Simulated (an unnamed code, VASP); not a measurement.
Given: the input of a run of VASP 6.6.1 on CaSe.

INCAR

```
  PREC = Accurate
  ENCUT = 520
  EDIFF = 1E-7
  ISMEAR = -1
  SIGMA = 0.05
  LREAL = F
  LASPH = T
  NELM = 60
  ALGO = Normal
  ISIF = 2
  LWAVE = F
  LCHARG = F
  GGA = PS
  NBANDS = 15
```

File KPOINTS:

```
Automatic mesh
0
Gamma
  8 8 8
```

POSCAR

```
CaSe
1.0
    0.0000000000      2.8956565374      2.8956565374
    2.8956565374      0.0000000000      2.8956565374
    2.8956565374      2.8956565374      0.0000000000
Se Ca
1 1
Direct
    0.5000000000      0.5000000000      0.5000000000
    0.0000000000      0.0000000000      0.0000000000
```

Potentials or basis: VASP PAW PBE potentials, release 64 (Se, Ca_sv).

The run is started by

```bash
$ cat potpaw_PBE.64/Se/POTCAR potpaw_PBE.64/Ca_sv/POTCAR > POTCAR
$ mpirun -np 1 vasp_std > vasp.out
```

Problem. Set up the same calculation for the unnamed code. Potentials there: unnamed-code PAW.

Solution. As run (the cutoff follows the program's own potentials):

Contents of input.yaml:

```yaml
crystal:
  lattice:
    - [0.0, 2.8956565374, 2.8956565374]
    - [2.8956565374, 0.0, 2.8956565374]
    - [2.8956565374, 2.8956565374, 0.0]
  atoms:
    - { symbol: Se, position: [0.5, 0.5, 0.5] }
    - { symbol: Ca, position: [0.0, 0.0, 0.0] }
hamiltonian:
  xc: pbesol
  pseudopotentials: { kind: paw }
kpoints:
  mp_grid: { grid: [8, 8, 8] }
scf:
  occupations: { method: fermi_dirac, width: 0.05 }
output:
  forces: true
  stress: true
  eigenvalues: true
```

Potentials or basis: unnamed-code PAW.

Launch:

```sh
$ dft run input.yaml --threads 2 --pin off --max-ram 5632MiB --backend cpu --events-out ev --progress --plain --runs-dir out
```

Both were run:

|  | VASP | unnamed code | unnamed code less VASP |
| --- | --- | --- | --- |
| gap on the k mesh at the Fermi level (eV) | 1.76 | 1.77 | +0.015 |
| least direct gap on the mesh (eV) | 2.76 | 2.78 | +0.013 |
| pressure (GPa) | 2.5 | 2.2 | -0.24 |

With one functional, cell and mesh, what is left measures potentials, basis and numerics. The two sets of potentials don't hold the same shells in valence.

Caveats: the PAW data sets were made with another functional, which shifts forces and pressure a little (VASP); the PAW data sets come from PBE, with cores solved anew for the run's functional, which leaves a small shift of forces and pressure (unnamed code). A k mesh can miss the band edges.

Cost of the runs:

|  | VASP | unnamed code |
| --- | --- | --- |
| wall time | not given | 0.55 s |
| run on | 1 core | 2 threads |
| processor | Intel Xeon Platinum 8488C (Sapphire Rapids) | Intel Xeon 6975P-C (Granite Rapids) |
| launch command | `mpirun -np 1 vasp_std > vasp.out` | `dft run input.yaml --threads 2 --pin off --max-ram 5632MiB --backend cpu --events-out ev --progress --plain --runs-dir out` |

Each run was timed once on a shared host, so it is rough. A run may also have computed things that aren't shown. The unnamed code was a development build. These times show the scale of the cost.
